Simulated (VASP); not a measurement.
# CdTe (P6_3mc) in VASP: a series of runs

The runs below take CdTe through single point, with r2SCAN.

All numbers are computed with VASP 6.6.1; they aren't measurements. Logs are shortened: lines on timing, memory, paths and dates and some standing lists are left out, and cuts for length are marked.

### Step 1. The crystal as given

The structure is hexagonal, space group P6_3mc (No. 186). The conventional cell has a = 4.633 Å, b = 4.633 Å, c = 7.602 Å, α = 90.00°, β = 90.00°, γ = 120.00°. Around Te (site symmetry 3m) lie 4 Cd at 2.84 to 2.85 Å. Around Cd (site symmetry 3m) lie 4 Te at 2.84 to 2.85 Å.

Measurements of this composition are mostly on another form, of space group No. 216.

### Step 2. Single point, r2SCAN

Input file INCAR:

```
PREC = Accurate
ENCUT = 300
EDIFF = 1E-6
ISMEAR = 0
SIGMA = 0.05
LREAL = F
LASPH = T
NELM = 100
ALGO = Normal
ISIF = 2
LWAVE = F
LCHARG = F
METAGGA = R2SCAN
LMIXTAU = T
NBANDS = 26
ADDGRID = F
```

Input file KPOINTS:

```
regular mesh
0
Gamma
  6 6 3
```

Input file POSCAR:

```
CdTe
1.0
    4.6332671542      0.0000000000      0.0000000000
   -2.3166335771      4.0125270580      0.0000000000
    0.0000000000      0.0000000000      7.6024321800
Te Cd
2 2
Direct
    0.6666666667      0.3333333333      0.8746354400
    0.3333333333      0.6666666667      0.3746354400
    0.6666666667      0.3333333333      0.5003645600
    0.3333333333      0.6666666667      0.0003645600
```

Potentials or basis: VASP PAW PBE potentials, release 64 (Te, Cd).

On the command line:

```console
$ cat potpaw_PBE.64/Te/POTCAR potpaw_PBE.64/Cd/POTCAR > POTCAR
$ mpirun -np 1 vasp_std > vasp.out
```

OUTCAR:

```text
PREC = Accurate
   ENCUT = 300
   EDIFF = 1E-6
   ISMEAR = 0
   LREAL = F
   LASPH = T
   NELM = 100
   ISIF = 2
   METAGGA = R2SCAN

 Found     14 irreducible k-points:

 Following reciprocal coordinates:
            Coordinates               Weight
  0.000000  0.000000  0.000000      1.000000
  0.166667  0.000000  0.000000      6.000000
  0.333333  0.000000  0.000000      6.000000
  0.500000  0.000000  0.000000      3.000000
  0.166667  0.166667  0.000000      6.000000
  0.333333  0.166667  0.000000     12.000000
   k-points           NKPTS =     14   k-points in BZ     NKDIM =     14   number of bands    NBANDS=     26
   number of dos      NEDOS =    301   number of ions     NIONS =      4
   total plane-waves  NPLWV =  37632
   dimension x,y,z NGX =    28 NGY =   28 NGZ =   48
   dimension x,y,z NGXF=    56 NGYF=   56 NGZF=   96
   ions per type =               2   2
   NGX,Y,Z   is equivalent  to a cutoff of  10.05, 10.05, 10.50 a.u.
   NGXF,Y,Z  is equivalent  to a cutoff of  20.09, 20.09, 20.99 a.u.
 SYSTEM =  unknown system
   PREC   = accura    normal or accurate (medium, high low for compatibility)
   ISTART =      0    job   : 0-new  1-cont  2-samecut
   ICHARG =      2    charge: 1-file 2-atom 10-const
   ISPIN  =      1    spin polarized calculation?
   LNONCOLLINEAR =      F non collinear calculations
   LSORBIT =      F    spin-orbit coupling
   LASPH  =      T    aspherical Exc in radial PAW
   ENCUT  =  300.0 eV  22.05 Ry    4.70 a.u.   6.54  6.54 10.74*2*pi/ulx,y,z
   NELM   =    100;   NELMIN=  2; NELMDL= -5     # of ELM steps
   EDIFF  = 0.1E-05   stopping-criterion for ELM
   LREAL  =      F    real-space projection
   EDIFFG = 0.1E-04   stopping-criterion for IOM
   NSW    =      0    number of steps for IOM
   IBRION =     -1    ionic relax: 0-MD 1-quasi-New 2-CG
   NFREE  =      0    steps in history (QN), initial steepest desc. (CG)
   ISIF   =      2    stress and relaxation
   ISYM   =      2    0-nonsym 1-usesym 2-fastsym
   POTIM  = 0.5000    time-step for ionic-motion
   TEBEG  =    0.0;   TEEND  =   0.0 temperature during run
   PSTRESS=    0.0 pullay stress
   NELECT =      36.0000    total number of electrons
   NUPDOWN=      -1.0000    fix difference up-down
   EMIN   =  10.00;   EMAX   =-10.00  energy-range for DOS
   EFERMI =   0.00;   METHOD = LEGACY
   ISMEAR =     0;   SIGMA  =   0.05  broadening in eV -4-tet -1-fermi 0-gaus
   EFERMI_NEDOS =   21; number of points for ismear=-14 and -15
   IALGO  =     38    algorithm
   IMIX   =      4    mixing-type and parameters
     AMIX     =   0.40;   BMIX     =  1.00
     AMIX_MAG =   1.60;   BMIX_MAG =  1.00
  volume/ion in A,a.u.               =      35.33       238.45
  Fermi-wavevector in a.u.,A,eV,Ry     =   1.037743  1.961049 14.652250  1.076910
  Thomas-Fermi vector in A             =   2.172195
   LORBIT       =      0    0 simple, 1 ext, 2 COOP (PROOUT), +10 PAW based schemes
   METAGGA = R2SCAN    functional components
   LHFCALC =     F    Hartree Fock is set to
   AEXX    =    0.0000 exact exchange contribution
   IVDW    =     0    specifies the selected vdW correction
   LEPSILON=     F    determine dielectric tensor
   LRPA    =     F    only Hartree local field effects (RPA)
 non-spin polarized calculation
 Gauss-broadening in eV      SIGMA  =   0.05
  energy-cutoff  :      300.00
  volume of cell :      141.34
 maximum number of plane-waves:      1689
 NGX is ok and might be reduce to    28
   NGX = 13   NGY = 13   NGZ = 21

 number of electron      36.0000004 magnetization

 Free energy of the ion-electron system (eV)
  ---------------------------------------------------
  ext. energy  EPLUGINS =         0.00000000
  ---------------------------------------------------
  free energy    TOTEN  =       -93.26549154 eV

  energy without entropy =      -93.26549154  energy(sigma->0) =      -93.26549154

 E-fermi :   2.0434     XC(G=0):  -8.9246

 val. band max:        1.7882511477   @ k =   0.0000   0.0000   0.0000
 cond. band min:       2.9749495152   @ k =   0.0000   0.0000   0.0000
 fundamental gap:      1.1866983675
 Fermi energy:         2.0434484547

 k-point     1 :       0.0000    0.0000    0.0000
  band No.  band energies     occupation
      1      -9.5468      2.00000
      2      -9.1688      2.00000
      3      -6.6503      2.00000
      4      -6.6444      2.00000
      5      -6.6444      2.00000
      6      -6.5981      2.00000
[... 18 lines left out ...]
     25       7.9362      0.00000
     26       9.4606      0.00000

 k-point     2 :       0.1667    0.0000    0.0000
  band No.  band energies     occupation
      1      -9.4609      2.00000
      2      -9.1322      2.00000
      3      -6.6333      2.00000
      4      -6.6270      2.00000
      5      -6.5817      2.00000
      6      -6.5747      2.00000
[... 18 lines left out ...]
     25       8.6261      0.00000
     26       8.6475      0.00000

 k-point     3 :       0.3333    0.0000    0.0000
  band No.  band energies     occupation
      1      -9.2774      2.00000
      2      -9.0710      2.00000
      3      -6.6030      2.00000
      4      -6.5976      2.00000
      5      -6.5292      2.00000
      6      -6.5253      2.00000
[... 18 lines left out ...]
     25       9.0071      0.00000
     26       9.5581      0.00000

 k-point     4 :       0.5000    0.0000    0.0000
  band No.  band energies     occupation
      1      -9.1714      2.00000
      2      -9.0558      2.00000
      3      -6.5903      2.00000
      4      -6.5864      2.00000
      5      -6.5080      2.00000
      6      -6.4964      2.00000
[... 18 lines left out ...]
     25       9.5197      0.00000
     26      10.5363      0.00000

 k-point     5 :       0.1667    0.1667    0.0000
  band No.  band energies     occupation
      1      -9.3256      2.00000
      2      -9.0842      2.00000
      3      -6.6071      2.00000
      4      -6.6060      2.00000
      5      -6.5421      2.00000
      6      -6.5418      2.00000
[... 18 lines left out ...]
     25       8.7493      0.00000
     26       9.2995      0.00000

 k-point     6 :       0.3333    0.1667    0.0000
  band No.  band energies     occupation
      1      -9.1724      2.00000
      2      -9.0566      2.00000
      3      -6.5951      2.00000
      4      -6.5752      2.00000
      5      -6.5147      2.00000
      6      -6.5073      2.00000
[... 18 lines left out ...]
     25       9.2884      0.00000
     26       9.3996      0.00000

 [... further k-points ...]

------------------------ aborting loop because EDIFF is reached ----------------------------------------

  FORCE on cell =-STRESS in cart. coord.  units (eV):
  Direction    XX          YY          ZZ          XY          YZ          ZX
  --------------------------------------------------------------------------------------
  -------------------------------------------------------------------------------------
  Total        0.0071484      0.0071484     -0.0140736      0.0000000      0.0000000     -0.0000000
  in kB        0.0810327      0.0810327     -0.1595357      0.0000000      0.0000000     -0.0000000
  external PRESSURE =       0.0008432 kB  Pullay stress =       0.0000000 kB

 VOLUME and BASIS-vectors are now :
 -----------------------------------------------------------------------------
  energy-cutoff  :      300.00
  volume of cell :      141.34
      direct lattice vectors                 reciprocal lattice vectors
     4.633267154  0.000000000  0.000000000     0.215830421  0.124609752  0.000000000
    -2.316633577  4.012527058  0.000000000     0.000000000  0.249219503  0.000000000
     0.000000000  0.000000000  7.602432180     0.000000000  0.000000000  0.131536852

 POSITION                                       TOTAL-FORCE (eV/Angst)
 -----------------------------------------------------------------------------------
      2.31663      1.33751      6.64936         0.000000      0.000000     -0.001150
     -0.00000      2.67502      2.84814         0.000000     -0.000000     -0.001150
      2.31663      1.33751      3.80399         0.000000      0.000000      0.001150
     -0.00000      2.67502      0.00277        -0.000000      0.000000      0.001150
 -----------------------------------------------------------------------------------
    total drift:                                0.000000      0.000001      0.005110

  FREE ENERGIE OF THE ION-ELECTRON SYSTEM (eV)
  ---------------------------------------------------
  free  energy   TOTEN  =       -93.2654915374 eV

  energy  without entropy=      -93.2654915374  energy(sigma->0) =      -93.26549154
```

Wall time 2.1 min (1 thread of Intel Xeon 6975P-C (Granite Rapids), shared host); peak memory 0.18 GiB.

These settings aren't checked as converged: the numbers below hold their error.

Results:

```yaml
Free_energy: -93.2655 eV
Band_gap_on_the_k_mesh: 1.19 eV, direct
```

Caveat: the cutoff is under 1.25 times the usual one of these potentials, so pressure, stress and relaxed cells hold a basis-set (Pulay) error; the PAW data sets were made with another functional, which shifts forces and pressure a little; spin-orbit coupling is left out, which moves the levels of the heavy elements.

### Step 3. Single point, r2SCAN

INCAR is that of step 2.

KPOINTS is that of step 2.

Input file POSCAR:

```
CdTe
1.0
    4.6332671542      0.0000000000      0.0000000000
   -2.3166335771      4.0125270580      0.0000000000
    0.0000000000      0.0000000000      7.6024321800
Te Cd
2 2
Direct
    0.6312480000      0.3140710000      0.8723160000
    0.3231920000      0.6621250000      0.3836760000
    0.6530250000      0.3292040000      0.5078560000
    0.3374040000      0.6721380000      0.0060030000
```

Potentials or basis: VASP PAW PBE potentials, release 64 (Te, Cd).

On the command line:

```console
$ cat potpaw_PBE.64/Te/POTCAR potpaw_PBE.64/Cd/POTCAR > POTCAR
$ mpirun -np 1 vasp_std > vasp.out
```

Wall time 5.8 min (1 thread of Intel Xeon 6975P-C (Granite Rapids), shared host); peak memory 0.23 GiB.

These settings aren't checked as converged: the numbers below hold their error.

Results:

- Free energy: -93.2023 eV
- Largest force: 0.669 eV/Å
- Band gap on the k mesh: 1.14 eV, direct

Caveat: the cutoff is under 1.25 times the usual one of these potentials, so pressure, stress and relaxed cells hold a basis-set (Pulay) error; the PAW data sets were made with another functional, which shifts forces and pressure a little; spin-orbit coupling is left out, which moves the levels of the heavy elements.

### Step 4. Single point, r2SCAN

INCAR, as its differences from that of step 3:

```diff
@@ -1,3 +1,3 @@
 PREC = Accurate
-ENCUT = 300
+ENCUT = 350
 EDIFF = 1E-6
```

KPOINTS is that of step 3.

Input file POSCAR:

```
CdTe
1.0
    4.6332671542      0.0000000000      0.0000000000
   -2.3166335771      4.0125270580      0.0000000000
    0.0000000000      0.0000000000      7.6024321800
Te Cd
2 2
Direct
    0.6666666667      0.3333333333      0.8746354400
    0.3333333333      0.6666666667      0.3746354400
    0.6666666667      0.3333333333      0.5003645600
    0.3333333333      0.6666666667      0.0003645600
```

Potentials or basis: VASP PAW PBE potentials, release 64 (Te, Cd).

On the command line:

```console
$ cat potpaw_PBE.64/Te/POTCAR potpaw_PBE.64/Cd/POTCAR > POTCAR
$ mpirun -np 1 vasp_std > vasp.out
```

OUTCAR:

```text
PREC = Accurate
   ENCUT = 350
   EDIFF = 1E-6
   ISMEAR = 0
   LREAL = F
   LASPH = T
   NELM = 100
   ISIF = 2
   METAGGA = R2SCAN

 Found     14 irreducible k-points:

 Following reciprocal coordinates:
            Coordinates               Weight
  0.000000  0.000000  0.000000      1.000000
  0.166667  0.000000  0.000000      6.000000
  0.333333  0.000000  0.000000      6.000000
  0.500000  0.000000  0.000000      3.000000
  0.166667  0.166667  0.000000      6.000000
  0.333333  0.166667  0.000000     12.000000
   k-points           NKPTS =     14   k-points in BZ     NKDIM =     14   number of bands    NBANDS=     26
   number of dos      NEDOS =    301   number of ions     NIONS =      4
   total plane-waves  NPLWV =  37632
   dimension x,y,z NGX =    28 NGY =   28 NGZ =   48
   dimension x,y,z NGXF=    56 NGYF=   56 NGZF=   96
   ions per type =               2   2
   NGX,Y,Z   is equivalent  to a cutoff of  10.05, 10.05, 10.50 a.u.
   NGXF,Y,Z  is equivalent  to a cutoff of  20.09, 20.09, 20.99 a.u.
 SYSTEM =  unknown system
   PREC   = accura    normal or accurate (medium, high low for compatibility)
   ISTART =      0    job   : 0-new  1-cont  2-samecut
   ICHARG =      2    charge: 1-file 2-atom 10-const
   ISPIN  =      1    spin polarized calculation?
[... 55 lines left out ...]

 val. band max:        1.7867972485   @ k =   0.0000   0.0000   0.0000
 cond. band min:       2.9763727164   @ k =   0.0000   0.0000   0.0000
 fundamental gap:      1.1895754679
 Fermi energy:         2.0423515586

 k-point     1 :       0.0000    0.0000    0.0000
  band No.  band energies     occupation
      1      -9.5466      2.00000
      2      -9.1700      2.00000
      3      -6.6601      2.00000
      4      -6.6541      2.00000
      5      -6.6541      2.00000
      6      -6.6080      2.00000
[... 163 lines left out ...]
     25       9.2876      0.00000
     26       9.3980      0.00000

 [... further k-points ...]

------------------------ aborting loop because EDIFF is reached ----------------------------------------

  FORCE on cell =-STRESS in cart. coord.  units (eV):
  Direction    XX          YY          ZZ          XY          YZ          ZX
  --------------------------------------------------------------------------------------
  -------------------------------------------------------------------------------------
  Total       -0.2305099     -0.2305099     -0.2524127      0.0000000     -0.0000000     -0.0000000
  in kB       -2.6130177     -2.6130177     -2.8613038      0.0000000     -0.0000000     -0.0000000
  external PRESSURE =      -2.6957797 kB  Pullay stress =       0.0000000 kB

 VOLUME and BASIS-vectors are now :
 -----------------------------------------------------------------------------
  energy-cutoff  :      350.00
  volume of cell :      141.34
      direct lattice vectors                 reciprocal lattice vectors
     4.633267154  0.000000000  0.000000000     0.215830421  0.124609752  0.000000000
    -2.316633577  4.012527058  0.000000000     0.000000000  0.249219503  0.000000000
     0.000000000  0.000000000  7.602432180     0.000000000  0.000000000  0.131536852

 POSITION                                       TOTAL-FORCE (eV/Angst)
 -----------------------------------------------------------------------------------
      2.31663      1.33751      6.64936        -0.000000      0.000000     -0.001372
     -0.00000      2.67502      2.84814         0.000000      0.000000     -0.001372
      2.31663      1.33751      3.80399         0.000000     -0.000000      0.001372
     -0.00000      2.67502      0.00277        -0.000000      0.000000      0.001372
 -----------------------------------------------------------------------------------
    total drift:                                0.000000      0.000001      0.005077

  FREE ENERGIE OF THE ION-ELECTRON SYSTEM (eV)
  ---------------------------------------------------
  free  energy   TOTEN  =       -93.2657638362 eV

  energy  without entropy=      -93.2657638362  energy(sigma->0) =      -93.26576384
```

OSZICAR:

```text
N       E                     dE             d eps       ncg     rms          rms(c)
DAV:   1     0.887471044615E+02    0.88747E+02   -0.13234E+04   728   0.894E+02
DAV:   2    -0.941488731552E+02   -0.18290E+03   -0.17759E+03   784   0.253E+02
DAV:   3    -0.102340776461E+03   -0.81919E+01   -0.81512E+01   904   0.567E+01
[... 16 lines left out ...]
DAV:  20    -0.932655166629E+02   -0.27144E-03   -0.15128E-04   732   0.949E-02    0.982E-02
DAV:  21    -0.932655104041E+02    0.62588E-05   -0.22122E-05   790   0.231E-02    0.627E-02
DAV:  22    -0.932656498297E+02   -0.13943E-03   -0.72190E-05   728   0.501E-02    0.243E-02
DAV:  23    -0.932657637343E+02   -0.11390E-03   -0.70179E-05   740   0.537E-02    0.848E-03
DAV:  24    -0.932657638362E+02   -0.10193E-06   -0.20450E-06   714   0.865E-03
   1 F= -.93265764E+02 E0= -.93265764E+02  d E =-.235772E-14
```

It took 1.7 min on 1 thread of Intel Xeon 6975P-C (Granite Rapids), shared host; peak memory 0.2 GiB.

These settings aren't checked as converged: the numbers below hold their error.

What came out:

| Property | Result |
| --- | --- |
| Free energy | -93.2658 eV |
| Pressure | -0.3 GPa |
| Band gap on the k mesh | 1.19 eV, direct |

Caveat: the PAW data sets were made with another functional, which shifts forces and pressure a little; spin-orbit coupling is left out, which moves the levels of the heavy elements.

### Step 5. Single point, r2SCAN

INCAR is that of step 4.

KPOINTS is that of step 4.

Input file POSCAR:

```
CdTe
1.0
    4.6332671542      0.0000000000      0.0000000000
   -2.3166335771      4.0125270580      0.0000000000
    0.0000000000      0.0000000000      7.6024321800
Te Cd
2 2
Direct
    0.6312480000      0.3140710000      0.8723160000
    0.3231920000      0.6621250000      0.3836760000
    0.6530250000      0.3292040000      0.5078560000
    0.3374040000      0.6721380000      0.0060030000
```

On the command line:

```console
$ cat potpaw_PBE.64/Te/POTCAR potpaw_PBE.64/Cd/POTCAR > POTCAR
$ mpirun -np 1 vasp_std > vasp.out
```

It took 5.9 min on 1 thread of Intel Xeon 6975P-C (Granite Rapids), shared host; peak memory 0.25 GiB.

The run converged, but some of its settings lie outside the range that counts as converged, so its numbers aren't taken as properties of the crystal.

Results:

| Item | Value |
| --- | --- |
| Free energy | -93.2026 eV |
| Pressure | -0.1 GPa |
| Largest force | 0.668 eV/Å |
| Band gap on the k mesh | 1.14 eV, direct |

Caveat: the PAW data sets were made with another functional, which shifts forces and pressure a little; spin-orbit coupling is left out, which moves the levels of the heavy elements.

### Step 6. Single point, r2SCAN

INCAR, as its differences from that of step 5:

```diff
@@ -1,3 +1,3 @@
 PREC = Accurate
-ENCUT = 350
+ENCUT = 400
 EDIFF = 1E-6
```

KPOINTS is that of step 5.

Input file POSCAR:

```
CdTe
1.0
    4.6332671542      0.0000000000      0.0000000000
   -2.3166335771      4.0125270580      0.0000000000
    0.0000000000      0.0000000000      7.6024321800
Te Cd
2 2
Direct
    0.6666666667      0.3333333333      0.8746354400
    0.3333333333      0.6666666667      0.3746354400
    0.6666666667      0.3333333333      0.5003645600
    0.3333333333      0.6666666667      0.0003645600
```

Potentials or basis: VASP PAW PBE potentials, release 64 (Te, Cd).

On the command line:

```console
$ cat potpaw_PBE.64/Te/POTCAR potpaw_PBE.64/Cd/POTCAR > POTCAR
$ mpirun -np 1 vasp_std > vasp.out
```

It took 2.4 min on 1 thread of Intel Xeon 6975P-C (Granite Rapids), shared host; peak memory 0.22 GiB.

The run converged, but some of its settings lie outside the range that counts as converged, so its numbers aren't taken as properties of the crystal.

Results:

```
Free energy            : -93.2691 eV
Pressure               : -0.3 GPa
Band gap on the k mesh : 1.19 eV, direct
```

Caveat: the PAW data sets were made with another functional, which shifts forces and pressure a little; spin-orbit coupling is left out, which moves the levels of the heavy elements.
